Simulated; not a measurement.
# HgS (F-43m): single point with PBE

Aim: the single point of HgS with PBE.

All numbers are computed with an electronic-structure code; they aren't measurements. Logs are shortened: lines on timing, memory, paths and dates and some standing lists are left out, and cuts for length are marked.

## 1. The cell of the first run

It takes space group F-43m (No. 216, cubic). The conventional cell has a = 5.852 Å, b = 5.852 Å, c = 5.852 Å, α = 90.00°, β = 90.00°, γ = 90.00°. Hg (site symmetry -43m) has 4 S at 2.53 Å as nearest neighbours. S (site symmetry -43m) has 4 Hg at 2.53 Å as nearest neighbours.

Measurements of this composition are mostly on another form, of space group No. 152.

## 2. Single point, PBE (strain_z = 0)

File input.yaml:

```yaml
crystal:
  lattice:
    - [0.0, 2.92585, 2.92585]
    - [2.92585, 0.0, 2.92585]
    - [2.92585, 2.92585, 0.0]
  atoms:
    - { symbol: Hg, position: [0.0, 0.0, 0.0] }
    - { symbol: S, position: [0.75, 0.75, 0.75] }
kpoints:
  mp_grid: { grid: [8, 8, 8] }
scf:
  occupations: { method: fermi_dirac, width: 0.05 }
hamiltonian:
  xc: pbe
  pseudopotentials: { kind: all_electron, lapw: { basis_error: 0.001 } }
output:
  forces: true
  stress: true
  eigenvalues: true
```

Potentials or basis: all-electron LAPW, scalar-relativistic.

Launch:

```console
$ dft run input.yaml --threads 1 --pin off --max-ram 3072MiB --backend cpu --events-out ev --progress --plain --runs-dir out
```

Standard output:

```text
Warning: RAYON_NUM_THREADS=1 ignored (pool sized by the plan → 1); use --threads N
LAPW: plane waves up to 8.080 Å⁻¹, error target 1.0e-3 eV per atom; small_component_spin mean_spin; S in spheres of 1.092 Å, 14 of its electrons in bands, Dirac shells []; Hg in spheres of 1.442 Å, 44 of its electrons in bands, Dirac shells [] (how accurate: hamiltonian.pseudopotentials.lapw.basis_error, Limitations)
Engine: dft, x86_64-unknown-linux-gnu
Pseudopotentials: kind: all_electron
Pseudopotential: Hg, LAPW, valence charge 44, lapw/all_electron/scalar/gaussian/Hg, Koelling and Harmon's equation, gaussian nucleus
Pseudopotential: S, LAPW, valence charge 14, lapw/all_electron/scalar/gaussian/S, Koelling and Harmon's equation, gaussian nucleus
Functional definition: PBE
  parameter kappa = 0.804
  parameter beta = 0.06672455060314922
  exchange = pbe_x(kappa = kappa, mu = beta*pi^2/3)
  correlation = pbe_c(beta = beta)
Crystal: 2 atoms, lattice volume = 50.094 Å³
Basis set: ecut = 248.73368100334866 eV, 459 PW (Γ), exchange–correlation at level 2
Bands: 35, of which v1, the nominal top of the filled ones, is band 29 counted from 1 (28 counted from 0)
Symmetry: 24 space group operations
Space group: F-43m (ITA 216), of the structure as read, at distance tolerance 3.7e-5 Å
k-points: 29 of 512 (time reversal used)
Non-local potential: Hg, projectors of the file, none
Non-local potential: S, projectors of the file, none
Initial density: superposition of atomic densities (chi_scale 0.1, normalization cell, long waves kept (reshape's long-wave potential 0.00 eV rms))
Initial wavefunctions: plane waves of lowest kinetic energy (no species holds an atomic orbital)
Functional: x = pbe(κ = 0.804, μ = 0.2195149727645171), c = pbe(β = 0.06672455060314922)
iter 1 solved again at ethr=1.92e-3 eV; its pass at ethr=1.00e-1 eV (dr2=1.11e0 eV) is discarded
SCF iter   1: F=—  HF=-544693.229097 eV  |F-HF|=—  |Δ(HF+E_count)|=         —  Δρ=3.38e-2  dr2=1.12e0  ethr=1.92e-3  ⟨swp⟩=2.0  Hψ=6306  notcnv=0
preconditioner: auto → none  [insulator: Δε(μ)=0.932 eV  Ē_g=12.774 eV  σ=0.050 eV  W_gap=0.79  n_scr=14 (ndim 8)  ℏωp=22.3 eV  f_vac=0.294  D(μ)=0.07/eV (n_scr^D=0)  ε∞_Penn≈4.0]
iter 2 solved again at ethr=1.26e-4 eV; its pass at ethr=1.92e-3 eV (dr2=7.29e-2 eV) is discarded
SCF iter   2: F=—  HF=-544692.849119 eV  |F-HF|=—  |Δ(HF+E_count)|=   3.80e-1  Δρ=1.14e-2  dr2=7.30e-2  ethr=1.26e-4  ⟨swp⟩=2.0  Hψ=5172  notcnv=0
SCF iter   3: F=—  HF=-544692.777559 eV  |F-HF|=—  |Δ(HF+E_count)|=   7.16e-2  Δρ=4.95e-3  dr2=9.07e-3  ethr=1.26e-4  ⟨swp⟩=2.4  Hψ=3117  notcnv=0
SCF iter   4: F=—  HF=-544692.777122 eV  |F-HF|=—  |Δ(HF+E_count)|=         —  Δρ=1.10e-3  dr2=4.74e-4  ethr=1.56e-5  ⟨swp⟩=2.0  Hψ=2928  notcnv=0
the basis was enlarged: its passes take 142.2 KiB over the memory plan, 1 of 1 planned eigensolver slots
SCF iter   5: F=—  HF=-544692.776804 eV  |F-HF|=—  |Δ(HF+E_count)|=   3.18e-4  Δρ=1.74e-4  dr2=9.17e-6  ethr=8.17e-7  ⟨swp⟩=2.0  Hψ=2930  notcnv=0
SCF iter   6: F=—  HF=-544692.776815 eV  |F-HF|=—  |Δ(HF+E_count)|=   1.06e-5  Δρ=2.72e-5  dr2=3.42e-7  ethr=1.58e-8  ⟨swp⟩=3.0  Hψ=3038  notcnv=0
SCF iter   7: F=-544692.776815 eV  HF=-544692.776815 eV  |F-HF|=6.00e-8  |Δ(HF+E_count)|=   4.75e-7  Δρ=7.55e-6  dr2=2.10e-8  ethr=5.90e-10  ⟨swp⟩=3.0  Hψ=3087  notcnv=0
SCF 1 converged in 7 iterations: F = -544692.776815 eV  dr2 = 2.10e-8
SCF converged after 7 iterations
Free energy (F): -544692.776815 eV
Harris-Foulkes:  -544692.776815 eV  (|F-HF|=6.00e-8)
Internal energy: -544692.776196 eV  (E = F + TS)
E sigma→0 (E₀):  -544692.776506 eV
Entropy (-TS):   -0.000619 eV (-0.309 meV/atom)
Fermi energy:    10.203079 eV
--- Per-component energies (eV) ---
  E_band       = -6168.089729
  E_kinetic    = 621642.145211
  E_xc         = -10833.968607
  E_electrostatic = -1155500.952800  (all electrons and nuclei)
  E_smearing   = -0.000619  (= −TS)
  E_closure    = 0.000000  (closes the sum)
  E_atoms      = -544688.254852  (free atoms, spherical and without spin; not in F)
  Σ components = -544692.776815   (vs F -544692.776815, Δ=0.00e0)
  Basis errors (estimates in eV, not in F): energy 4.5e-4 per atom: plane waves 4.2e-4 (2.4e-4 summed), levels above the bands 1.1e-93, relativity 4.7e-8, radial functions 3.8e-5, core shells 6.4e-9; eigenvalues (radial functions only) 1.2e-6; not estimated: angular momenta, meshes, grids; target (lapw.basis_error) 1.0e-3; muffin-tin radii S 1.092 Å, Hg 1.442 Å
--- Forces (eV/Å), atoms counted from 1 ---
  atom   1  Hg     0.00000000    -0.00000000     0.00000000
  atom   2  S     -0.00000000     0.00000000    -0.00000000
  max |Σ_I F_I| component: 2.31e-17 eV/Å
--- Stress (GPa, compression-positive) ---
        4.272658       0.000000      -0.000000
        0.000000       4.272658       0.000000
       -0.000000       0.000000       4.272658
  P = ⅓ Tr σ = 4.2727 GPa (42.727 kbar)
--- Band table (eV; the first three rows and the last of 29) ---
  k-point 0: bands = ["-334.3043", "-334.3043", "-334.3015", "-334.3015", "-334.3015", "-195.2913", "-140.0715", "-140.0715", "-140.0715", "-104.0792", "-82.0041", "-82.0041", "-82.0041", "-82.0025", "-82.0025", "-82.0025", "-82.0006", "-52.5494", "-52.5494", "-52.5494", "-3.1371", "3.0441", "3.0441", "3.0441", "3.9577", "3.9577", "9.7030", "10.1456", "10.1456", "10.1456", "16.1474", "16.1474", "16.1474", "20.1174", "21.5953"]
  k-point 1: bands = ["-334.3043", "-334.3043", "-334.3015", "-334.3015", "-334.3015", "-195.2913", "-140.0715", "-140.0715", "-140.0715", "-104.0792", "-82.0041", "-82.0041", "-82.0041", "-82.0025", "-82.0025", "-82.0025", "-82.0006", "-52.5496", "-52.5495", "-52.5495", "-3.0609", "3.0709", "3.0813", "3.0813", "3.9550", "3.9550", "8.6516", "9.9938", "9.9938", "10.9448", "15.7607", "16.3532", "16.3532", "21.0053", "21.0053"]
  k-point 2: bands = ["-334.3043", "-334.3043", "-334.3015", "-334.3015", "-334.3015", "-195.2913", "-140.0715", "-140.0715", "-140.0715", "-104.0792", "-82.0041", "-82.0041", "-82.0041", "-82.0025", "-82.0025", "-82.0025", "-82.0006", "-52.5499", "-52.5495", "-52.5495", "-2.8719", "3.1634", "3.1634", "3.2222", "3.9640", "3.9640", "7.2027", "9.6436", "9.6436", "11.5582", "15.7332", "16.7273", "16.7273", "20.6976", "20.6976"]
  k-point 28: bands = ["-334.3043", "-334.3043", "-334.3015", "-334.3015", "-334.3015", "-195.2913", "-140.0715", "-140.0715", "-140.0715", "-104.0792", "-82.0041", "-82.0041", "-82.0041", "-82.0025", "-82.0025", "-82.0025", "-82.0006", "-52.5501", "-52.5500", "-52.5498", "-2.4128", "3.3845", "3.5343", "3.8301", "3.8968", "4.7364", "4.9935", "7.3220", "7.8206", "13.9739", "15.4473", "16.9003", "18.0188", "20.7654", "22.7286"]
```

Run time: 37 s. Hardware: 1 thread of AMD EPYC, shared host; peak memory 0.34 GiB.

What came out:

- Free energy: -544692.7768 eV
- Pressure: 4.3 GPa
- Band gap on the k mesh: none (metal or under the smearing width)

Levels at points of the mesh, in eV from the Fermi level:
| k point | band 27 | band 28 | band 29 | band 30 | band 31 | band 32 |
| --- | --- | --- | --- | --- | --- | --- |
| (0.00, 0.00, 0.00) | -0.50 | -0.06 | -0.06 | -0.06 | 5.94 | 5.94 |
| (0.00, 0.00, -0.50) | -5.57 | -1.04 | -1.04 | 1.55 | 6.69 | 6.69 |
| (0.00, -0.50, -0.50) | -4.92 | -2.39 | -2.39 | 3.18 | 3.37 | 8.45 |
